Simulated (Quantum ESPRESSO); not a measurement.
# HfPbO3 (Pm-3m) in Quantum ESPRESSO: further runs, part 2 of 2

Quantum ESPRESSO 7.5. The steps go on from the part before.

**3. Phonons, PBE**

Contents of pw.in:

```
&CONTROL
  calculation = 'scf'
  prefix = 'pwscf'
  outdir = './tmp'
  pseudo_dir = './pseudo'
  tprnfor = .true.
  tstress = .true.
  disk_io = 'low'
/
&SYSTEM
  ibrav = 0
  nat = 5
  ntyp = 3
  ecutwfc = 52
  ecutrho = 312
  nbnd = 31
  occupations = 'smearing'
  smearing = 'fd'
  degauss = 0.00367493
/
&ELECTRONS
  conv_thr = 1d-09
  electron_maxstep = 120
  mixing_beta = 0.5
/
ATOMIC_SPECIES
Pb   207.2000 Pb.GGA_PBE-JTH.UPF
Hf   178.4900 Hf.GGA_PBE-JTH.UPF
O     15.9990 O.GGA_PBE-JTH.UPF
CELL_PARAMETERS angstrom
   4.1554810000    0.0000000000    0.0000000000
   0.0000000000    4.1554810000    0.0000000000
   0.0000000000    0.0000000000    4.1554810000
ATOMIC_POSITIONS crystal
Pb     0.0000000000    0.0000000000    0.0000000000
Hf     0.5000000000    0.5000000000    0.5000000000
O      0.5000000000    0.5000000000    0.0000000000
O      0.5000000000    0.0000000000    0.5000000000
O      0.0000000000    0.5000000000    0.5000000000
K_POINTS automatic
4 4 4 1 1 1
```

Contents of relax.in:

```
&CONTROL
  calculation = 'vc-relax'
  prefix = 'pwscf'
  outdir = './tmp'
  pseudo_dir = './pseudo'
  tprnfor = .true.
  tstress = .true.
  disk_io = 'low'
  nstep = 40
  forc_conv_thr = 0.0001
  etot_conv_thr = 1d-06
/
&SYSTEM
  ibrav = 0
  nat = 5
  ntyp = 3
  ecutwfc = 52
  ecutrho = 312
  nbnd = 31
  occupations = 'smearing'
  smearing = 'fd'
  degauss = 0.00367493
/
&ELECTRONS
  conv_thr = 1d-09
  electron_maxstep = 120
  mixing_beta = 0.5
/
&IONS
  ion_dynamics = 'bfgs'
/
&CELL
  cell_dynamics = 'bfgs'
  press = 0
  press_conv_thr = 0.2
/
ATOMIC_SPECIES
Pb   207.2000 Pb.GGA_PBE-JTH.UPF
Hf   178.4900 Hf.GGA_PBE-JTH.UPF
O     15.9990 O.GGA_PBE-JTH.UPF
CELL_PARAMETERS angstrom
   4.1554810000    0.0000000000    0.0000000000
   0.0000000000    4.1554810000    0.0000000000
   0.0000000000    0.0000000000    4.1554810000
ATOMIC_POSITIONS crystal
Pb     0.0000000000    0.0000000000    0.0000000000
Hf     0.5000000000    0.5000000000    0.5000000000
O      0.5000000000    0.5000000000    0.0000000000
O      0.5000000000    0.0000000000    0.5000000000
O      0.0000000000    0.5000000000    0.5000000000
K_POINTS automatic
4 4 4 1 1 1
```

Contents of scf2.in:

```
&CONTROL
  calculation = 'scf'
  prefix = 'pwscf'
  outdir = './tmp'
  pseudo_dir = './pseudo'
  tprnfor = .true.
  tstress = .true.
  disk_io = 'low'
/
&SYSTEM
  ibrav = 0
  nat = 5
  ntyp = 3
  ecutwfc = 52
  ecutrho = 312
  nbnd = 31
  occupations = 'fixed'
/
&ELECTRONS
  conv_thr = 1d-13
  electron_maxstep = 120
  mixing_beta = 0.5
  startingpot = 'file'
  startingwfc = 'file'
/
ATOMIC_SPECIES
Pb   207.2000 Pb.GGA_PBE-JTH.UPF
Hf   178.4900 Hf.GGA_PBE-JTH.UPF
O     15.9990 O.GGA_PBE-JTH.UPF
CELL_PARAMETERS angstrom
   4.1442479977    0.0000000000    0.0000000000
   0.0000000000    4.1442479977    0.0000000000
   0.0000000000    0.0000000000    4.1442479977
ATOMIC_POSITIONS crystal
Pb     0.0000000000    0.0000000000    0.0000000000
Hf     0.5000000000    0.5000000000    0.5000000000
O      0.5000000000    0.5000000000    0.0000000000
O      0.5000000000    0.0000000000    0.5000000000
O      0.0000000000    0.5000000000    0.5000000000
K_POINTS automatic
4 4 4 1 1 1
```

Contents of ph.in:

```
phonons of HfPbO3
&INPUTPH
  prefix = 'pwscf'
  outdir = './tmp'
  tr2_ph = 1d-18
  fildyn = 'dyn'
  niter_ph = 90
  alpha_mix(1) = 0.7
  epsil = .true.
/
0.0000000000 0.0000000000 0.0000000000
```

Contents of dynmat.in:

```
&INPUT
  fildyn = 'dyn'
  asr = 'crystal'
  lperm = .true.
  filout = 'dynmat.disp'
  fileig = 'dynmat.eig'
/
```

Contents of dynmat_lo.in:

```
&INPUT
  fildyn = 'dyn'
  asr = 'crystal'
  filout = 'dynmat_lo.disp'
  fileig = 'dynmat_lo.eig'
  q(1) = 0
  q(2) = 0
  q(3) = 1
/
```

Potentials or basis: JTH 2.0 PBE.

Command:

```
OMP_NUM_THREADS=1 pw.x -in pw.in > pw.out
OMP_NUM_THREADS=1 pw.x -in relax.in > relax.out
OMP_NUM_THREADS=1 pw.x -in scf2.in > scf2.out
OMP_NUM_THREADS=1 ph.x -in ph.in > ph.out
OMP_NUM_THREADS=1 dynmat.x -in dynmat.in > dynmat.out
OMP_NUM_THREADS=1 dynmat.x -in dynmat_lo.in > dynmat_lo.out
```

pw.out:

```text
This program is part of the open-source Quantum ESPRESSO suite
     for quantum simulation of materials; please cite
         "P. Giannozzi et al., J. Phys.:Condens. Matter 21 395502 (2009);
         "P. Giannozzi et al., J. Phys.:Condens. Matter 29 465901 (2017);
         "P. Giannozzi et al., J. Chem. Phys. 152 154105 (2020);
     in publications or presentations arising from this work. More details at

     file Pb.GGA_PBE-JTH.UPF: wavefunction(s)  0S 6P 0P 5D 0D renormalized
     file Hf.GGA_PBE-JTH.UPF: wavefunction(s)  5S 5P 6P 5D 0D renormalized
     file O.GGA_PBE-JTH.UPF: wavefunction(s)  0S 2P 0P renormalized
     Message from routine setup:
     using ibrav=0 with symmetry is DISCOURAGED, use correct ibrav instead

     G-vector sticks info
     --------------------
     sticks:   dense  smooth     PW     G-vecs:    dense   smooth      PW
     Sum        1533    1009    293                45025    24405    3791

     Using Slab Decomposition

     bravais-lattice index     =            0
     lattice parameter (alat)  =       7.8527  a.u.
     unit-cell volume          =     484.2398 (a.u.)^3
     number of atoms/cell      =            5
     number of atomic types    =            3
     number of electrons       =        44.00
     number of Kohn-Sham states=           31
     kinetic-energy cutoff     =      52.0000  Ry
     charge density cutoff     =     312.0000  Ry
     scf convergence threshold =      1.0E-09
     mixing beta               =       0.5000
     number of iterations used =            8  plain     mixing
     Exchange-correlation= SLA PW PBX PBC
[... 93 lines left out ...]
     ethr =  1.00E-02,  avg # of iterations =  2.2

     total energy              =   -1691.57898412 Ry
     estimated scf accuracy    <       1.81621750 Ry
[... 57 lines left out ...]
     iteration # 10     ecut=    52.00 Ry     beta= 0.50
     Davidson diagonalization with overlap
     ethr =  3.13E-12,  avg # of iterations =  4.2

     End of self-consistent calculation

          k = 0.1250 0.1250 0.1250 (  3056 PWs)   bands (ev):

   -50.4710 -19.2330 -19.2323 -19.2323  -7.3285  -6.7718  -6.7718  -6.2324
    -6.2324  -6.2237  -6.0757  -6.0757   2.9482   6.7998   6.7998   7.1660
     8.0961   8.0961   8.6530   8.6546   8.6546   8.6679  13.8934  14.3632
    14.3632  14.9968  15.3729  15.3729  18.7821  18.7821  20.9295
[... 17 lines left out ...]
   -50.4693 -19.3226 -19.3221 -19.3221  -6.6135  -6.5472  -6.5472  -6.2099
    -6.2099  -5.8067  -5.7389  -5.7389   2.8770   5.3844   5.3844   5.5518
     6.0403   6.0403   6.4967   9.2636   9.2636   9.3395  13.8907  14.9907
    14.9907  16.9004  16.9004  16.9253  20.9914  20.9914  21.5624

     the Fermi energy is    11.2353 ev

!    total energy              =   -1692.27094717 Ry
     total all-electron energy =     -1692.270947 Ry
     estimated scf accuracy    <          8.6E-10 Ry
     smearing contrib. (-TS)   =      -0.00000000 Ry
     internal energy E=F+TS    =   -1692.27094717 Ry

     The total energy is F=E-TS. E is the sum of the following terms:
     one-electron contribution =     -60.16597948 Ry
     hartree contribution      =      70.10780305 Ry
     xc contribution           =     -65.36354716 Ry
     ewald contribution        =    -254.86936485 Ry
     one-center paw contrib.   =   -1381.97985873 Ry

     convergence has been achieved in  10 iterations

     Forces acting on atoms (cartesian axes, Ry/au):

     atom    1 type  1   force =     0.00000000    0.00000000    0.00000000
     atom    2 type  2   force =     0.00000000    0.00000000    0.00000000
     atom    3 type  3   force =     0.00000000    0.00000000    0.00000000
     atom    4 type  3   force =     0.00000000    0.00000000    0.00000000
     atom    5 type  3   force =     0.00000000    0.00000000    0.00000000

     Total force =     0.000000     Total SCF correction =     0.000000

     Computing stress (Cartesian axis) and pressure

          total   stress  (Ry/bohr**3)                   (kbar)     P=      -13.38
  -0.00009093   0.00000000   0.00000000          -13.38        0.00        0.00
   0.00000000  -0.00009093   0.00000000            0.00      -13.38        0.00
   0.00000000   0.00000000  -0.00009093            0.00        0.00      -13.38

=------------------------------------------------------------------------------=
   JOB DONE.
=------------------------------------------------------------------------------=
```

What came out:

```
Free energy                                             : -23024.5192 eV
Relaxed volume                                          : 14.24 Å³/atom
Relaxed cell                                            : a = 4.144 Å, b = 4.144 Å, c = 4.144 Å, α = 90.00°, β = 90.00°, γ = 90.00°
Space group after relaxing (to 0.05 Å)                  : Pm-3m (No. 221)
Pressure after relaxing                                 : 0.0 GPa
Electronic dielectric tensor (diagonal)                 : 6.51
Born charges (mean of the diagonal)                     : Pb +3.88; Hf +5.63; O -3.14 e
Highest phonon frequency at Γ, LO-TO splitting left out : 543 cm⁻¹
Most unstable mode                                      : 99i cm⁻¹
```

Step by step:
```csv
step,energy change (eV),largest force (eV/Å),pressure (GPa),volume (Å³)
1,0.0000,0.0000,-1.34,71.76
2,-0.0024,0.0000,-0.20,71.27
3,-0.0024,0.0000,-0.01,71.18
4,-0.0024,0.0000,0.00,71.18
```

Final structure:
```cif
data_structure
_symmetry_space_group_name_H-M 'P 1'
_symmetry_Int_Tables_number 1
_cell_length_a 4.1442
_cell_length_b 4.1442
_cell_length_c 4.1442
_cell_angle_alpha 90.000
_cell_angle_beta 90.000
_cell_angle_gamma 90.000
_cell_volume 71.18
loop_
_atom_site_label
_atom_site_type_symbol
_atom_site_fract_x
_atom_site_fract_y
_atom_site_fract_z
_atom_site_occupancy
Pb1 Pb 0.00000 0.00000 0.00000 1
Hf1 Hf 0.50000 0.50000 0.50000 1
O1 O 0.50000 0.50000 0.00000 1
O2 O 0.50000 0.00000 0.50000 1
O3 O 0.00000 0.50000 0.50000 1
```

Phonon frequencies in cm⁻¹ (negative: imaginary):
```
              q point                                            frequencies
(0.000, 0.000, 0.000)  -99 -99 -99 5 5 5 151 151 151 160 160 160 543 543 543
```

Electronic dielectric tensor:
```
6.51 0.00 0.00
0.00 6.51 0.00
0.00 0.00 6.51
```

Born effective charge tensors (e):
atom 1, Pb
```
3.88 0.00 0.00
0.00 3.88 0.00
0.00 0.00 3.88
```
atom 2, Hf
```
5.63 0.00 0.00
0.00 5.63 0.00
0.00 0.00 5.63
```
atom 3, O
```
-2.47  0.00  0.00
 0.00 -2.47  0.00
 0.00  0.00 -4.48
```
atom 4, O
```
-2.47  0.00  0.00
 0.00 -4.48  0.00
 0.00  0.00 -2.47
```
atom 5, O
```
-4.48  0.00  0.00
 0.00 -2.47  0.00
 0.00  0.00 -2.47
```

Optical modes at Γ, degenerate ones joined, polar ones without the macroscopic field:
```csv
cm⁻¹,components,symmetry,active in,"IR intensity, summed ((D/Å)²/amu)"
99i,3,T1u,IR,55.31
151,3,T2u,silent,0.00
160,3,T1u,IR,52.68
543,3,T1u,IR,50.37
```

Zone-centre frequencies without and with the macroscopic field along z (cm⁻¹):
```tsv
	optical modes in rising order
without	99i 99i 99i 151 151 151 160 160 160 543 543 543
with the field	99i 99i 77 151 151 151 160 160 353 543 543 651
```

Caveat: the mesh is thin for the dielectric tensor, Born charges and intensities, which usually come out too large; some modes are imaginary; the Born charges break their sum rule by 0.08 e, a sign of too thin a mesh. The run has no spin-orbit coupling, so splittings on Hf, Pb are missing.
